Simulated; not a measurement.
**Co: the effect of fixed moment**

Co:

```
Co
1.0
     2.47056    0.00000    0.00000
    -1.23528    2.13957    0.00000
     0.00000    0.00000    8.08823
Co
4
Direct
  0.66667 0.33333 0.75000
  0.00000 0.00000 0.50000
  0.33333 0.66667 0.25000
  0.00000 0.00000 0.00000
```

Alike in all runs:

| Quantity | Value |
| --- | --- |
| Program | unnamed code |
| Task | single point |
| Functional | PBE |
| Potentials or basis | built-in PAW |
| Cutoff | 420 eV (not typed: the program's choice for these potentials) |
| k mesh | 10 × 10 × 3 |
| Occupations | fermi-dirac, width 0.05 eV |

Question: One run gave: energy over the lowest run 162.9 meV/atom; pressure -6.1 GPa. Which fixed moment did it use?
A. 4
B. 10
C. 6
D. 2
E. 16

Answer: D.

| fixed moment | spin | starting moments | energy over the lowest run (meV/atom) | pressure (GPa) |
| --- | --- | --- | --- | --- |
| 0 | collinear spin, program default start | - | 189.3 | -8.3 |
| 2 | collinear spin, ferromagnetic start | [0.5, 0.5, 0.5, 0.5] μB | 162.9 | -6.1 |
| 4 | collinear spin, ferromagnetic start | [1.0, 1.0, 1.0, 1.0] μB | 103.1 | -3.1 |
| 6 | collinear spin, ferromagnetic start | [1.5, 1.5, 1.5, 1.5] μB | 0.0 | 2.3 |
| 8 | collinear spin, ferromagnetic start | [2.0, 2.0, 2.0, 2.0] μB | 106.3 | 12.2 |
| 10 | collinear spin, ferromagnetic start | [2.5, 2.5, 2.5, 2.5] μB | 676.8 | 27.5 |
| 12 | collinear spin, ferromagnetic start | [3.0, 3.0, 3.0, 3.0] μB | 1865.9 | 50.2 |
| 16 | collinear spin, ferromagnetic start | [4.0, 4.0, 4.0, 4.0] μB | 6001.2 | 117.3 |

Caveats: the total moment is fixed, so each spin has its own Fermi level; the thresholds are loose for stress; the pressure on the cell as given is tens of GPa (some runs).

Run times: 8 timed runs behind this (PBE single point; inputs of 4 atoms) took 2.2 to 51 s of wall time each (median 5.3 s), on 2 threads of Arm Neoverse V1. Launch command: `dft run input.yaml --threads 2 --pin off --max-ram 5632MiB --backend cpu --events-out ev --progress --plain --runs-dir out`. The hosts were shared, and the program was a development build.
